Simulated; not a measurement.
TlSe under changes of volume

One of the cells (26.423 Å³/atom); the others are scaled copies at fixed shape and fractional positions:

```
Tl Se
1.0
     3.75265    0.00000    0.00000
     0.00000    3.75265    0.00000
     0.00000    0.00000    3.75265
Tl Se
1 1
Direct
  0.50000 0.50000 0.50000
  0.00000 0.00000 0.00000
```

The cell comes from a database or a generator and needn't be the stable form of this composition.

- Program: an electronic-structure code
- Functional: PBE
- Potentials or basis: built-in PAW
- Cutoff: 420 eV (not typed: the program's choice for these potentials)
- k mesh: 7 × 7 × 7
- Occupations: fermi-dirac, width 0.05 eV
- Spin: no spin polarisation

| volume (Å³/atom) | energy over the lowest point (meV/atom) | pressure (GPa) |
| --- | --- | --- |
| 24.838 | 10.95 | 2.6 |
| 25.366 | ? | ? |
| 25.895 | 0.82 | 0.7 |
| 26.423 | 0.00 | 0.0 |
| 26.952 | 1.50 | -0.7 |
| 27.480 | 4.99 | -1.3 |
| 28.009 | 10.21 | -1.8 |

Task: What does the run at 25.366 Å³/atom give?

Result: Energy over the lowest point 4.33 meV/atom; pressure 1.6 GPa.

Worked out: A Birch-Murnaghan fit of order 3 (a polynomial in V^(-2/3)) to the other rows has its minimum at 26.33 Å³/atom with B0 = V·E''(V) = 36 GPa and B' = 6.4. It gives 4.33 meV/atom at 25.366 Å³/atom, against the run's 4.33, and -dE/dV = 1.5 GPa, against 1.6.

Energies are extrapolated to zero smearing.

Time and hardware: 7 timed runs behind this (PBE single point; inputs of 2 atoms) took 0.76 to 1.1 s of wall time each (median 0.8 s), on 2 threads of Arm Neoverse V1. Launch command: `dft run input.yaml --threads 2 --pin off --max-ram 5120MiB --backend cpu --events-out ev --progress --plain --runs-dir out`. The hosts were shared, and the program was a development build.
